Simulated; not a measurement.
**How settings move the G0W0 gap of GeI2 (P-3m1)**

A 3-atom cell of GeI2 started from a crystallographic database, relaxed with r2SCAN+rVV10; one-shot G0W0 without spin-orbit coupling. The values are computed, spin-unpolarised, and not measurements.

```cif
data_structure
_symmetry_space_group_name_H-M 'P-3m1'
_symmetry_Int_Tables_number 164
_cell_length_a 4.2244
_cell_length_b 4.2244
_cell_length_c 6.8833
_cell_angle_alpha 90.000
_cell_angle_beta 90.000
_cell_angle_gamma 120.000
_cell_volume 106.38
loop_
_atom_site_label
_atom_site_type_symbol
_atom_site_symmetry_multiplicity
_atom_site_Wyckoff_symbol
_atom_site_fract_x
_atom_site_fract_y
_atom_site_fract_z
_atom_site_occupancy
Ge1 Ge 1 a 0.00000 0.00000 0.00000 1
I1 I 2 d 0.33333 0.66667 0.25372 1
```

Gaps are read over the mesh points alone. G0W0 here is at a finite number of bands, screening cutoff and k mesh, not at the basis limit.
```
 start       potentials      frequency model   mesh  empty bands  screening cutoff (eV)  Kohn-Sham gap (eV)  G0W0 gap (eV)
r2SCAN              PAW  contour deformation  6×6×4          241                    100                2.22           2.81
r2SCAN              PAW  contour deformation  6×6×4          583                    180                2.22           2.88
r2SCAN              PAW  contour deformation  6×6×4         1131                    260                2.22           2.91
 HSE06              PAW  contour deformation  6×6×4          583                    180                2.59           2.99
   PBE              PAW  contour deformation  6×6×4          583                    180                1.92           2.71
  PBE0              PAW  contour deformation  6×6×4          583                    180                3.23           3.18
r2SCAN              PAW     Godby-Needs pole  6×6×4          583                    180                2.22           2.86
r2SCAN              PAW  contour deformation  6×6×4          172                     80                2.22           2.77
r2SCAN  norm-conserving  contour deformation  6×6×4          583                    180                2.22           2.88
```

G0W0 moves the gap on the mesh from 2.22 eV (r2SCAN) to 2.91 eV (k = (0, 1/6, -1/4) to A). Renormalisation factors Z lie between 0.74 and 0.79.

Raising bands and cutoff together moves the gap by +0.04 eV (80 to 100 eV), then +0.07 eV (100 to 180 eV), then +0.02 eV (180 to 260 eV); the last step is small, which bounds nothing strictly. Starting from HSE06 (2.59 eV against r2SCAN's 2.22 eV) gives 2.99 eV, +0.11 eV from G0W0@r2SCAN at the same screening cutoff. Starting from PBE (1.92 eV against r2SCAN's 2.22 eV) gives 2.71 eV, -0.17 eV from G0W0@r2SCAN at the same screening cutoff. Starting from PBE0 (3.23 eV against r2SCAN's 2.22 eV) gives 3.18 eV, +0.29 eV from G0W0@r2SCAN at the same screening cutoff. The Godby-Needs plasmon pole differs from contour deformation by -0.02 eV. Norm-conserving potentials (wave cutoff 1230 eV against 500 eV) shift the quasiparticle gap by 0.00 eV and the r2SCAN gap by 0.00 eV. r2SCAN runs take a wave cutoff of 500 eV.

Coordinates of k points refer to the reciprocal vectors of the primitive cell of the runs.

The program warns that the k mesh is coarse for exact exchange in some of these runs, so their gaps aren't converged.

Run times: 9 timed runs behind this (inputs of 3 atoms) took 13 s to 2.8 min of wall time each (median 1.7 min), on one NVIDIA H100 GPU, with 2 threads of AMD EPYC 7R13 (Zen 3). The hosts were shared, so the times are rough. The program was a development build.
